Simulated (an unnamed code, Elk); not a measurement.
Do two all-electron codes agree on ZnAu?

```yaml
crystal:
  lattice:
    - [3.14700, 0.00000, 0.00000]
    - [0.00000, 3.14700, 0.00000]
    - [0.00000, 0.00000, 3.14700]
  atoms:
    - { symbol: Zn, position: [0.50000, 0.50000, 0.50000] }
    - { symbol: Au, position: [0.00000, 0.00000, 0.00000] }
```

Atoms are numbered in the order listed.

The cell is COD entry 1510322, as deposited and not checked against the literature; nothing was relaxed.

No spin–orbit coupling, which matters for the heavy atoms here.

Methods: DFT, PBE, all-electron LAPW, scalar-relativistic (unnamed code); DFT, PBE, all-electron APW+lo, Dirac cores, scalar-relativistic bands (Elk 11.2.3 with local patches).

For LAPW: a Γ-centred 13×13×13 k mesh, Fermi–Dirac smearing of 0.05 eV, basis error target 0.5 meV/atom, no spin polarisation. Elk uses a Γ-centred 9×9×9 k mesh, Fermi–Dirac smearing of 0.0544 eV, R·Kmax = 8 on the mean sphere radius, lmax = 10.

Levels are in eV from the Fermi level of each run, named by the unnamed code's filling and matched by band index.

Task: Give the gap or its absence and band levels at some symmetry points as each program finds them.

Result: Gap: none: with an odd electron count and no spin polarisation the bands can't all be full, a metal in this set-up (spin order or a larger cell could open a gap).
```json
{"quantity": "third level below zero at Γ (0.000, 0.000, 0.000)", "unnamed code": "-3.793", "Elk": "-3.817", "difference": "-0.024"}
{"quantity": "lowest empty level at Γ (0.000, 0.000, 0.000)", "unnamed code": "4.928", "Elk": "4.890", "difference": "-0.038"}
{"quantity": "third level below zero at M (0.500, 0.500, 0.000)", "unnamed code": "-3.212", "Elk": "-3.235", "difference": "-0.023"}
{"quantity": "highest filled level at M (0.500, 0.500, 0.000)", "unnamed code": "-2.043", "Elk": "-2.088", "difference": "-0.045"}
{"quantity": "lowest empty level at M (0.500, 0.500, 0.000)", "unnamed code": "0.794", "Elk": "0.757", "difference": "-0.037"}
{"quantity": "third level below zero at R (0.500, 0.500, 0.500)", "unnamed code": "-6.494", "Elk": "-6.527", "difference": "-0.033"}
{"quantity": "highest filled level at R (0.500, 0.500, 0.500)", "unnamed code": "-3.162", "Elk": "-3.186", "difference": "-0.024"}
{"quantity": "lowest empty level at R (0.500, 0.500, 0.500)", "unnamed code": "1.345", "Elk": "1.299", "difference": "-0.046"}
{"quantity": "third empty level at R (0.500, 0.500, 0.500)", "unnamed code": "3.694", "Elk": "3.656", "difference": "-0.038"}
```

Task: How closely do the listed levels (all under 8 eV) agree, and where least?

Result: On average within 34 meV; the largest difference is 46 meV, for the lowest empty level at R (0.500, 0.500, 0.500). Mesh, smearing or basis can differ between the runs, so the differences give a measure of numerical error and don't rank the programs.

Wall time with 2 atoms in the input: unnamed code, 45 s, on one thread (processor not recorded). Time covers all that its run computed. The unnamed code was a development build.
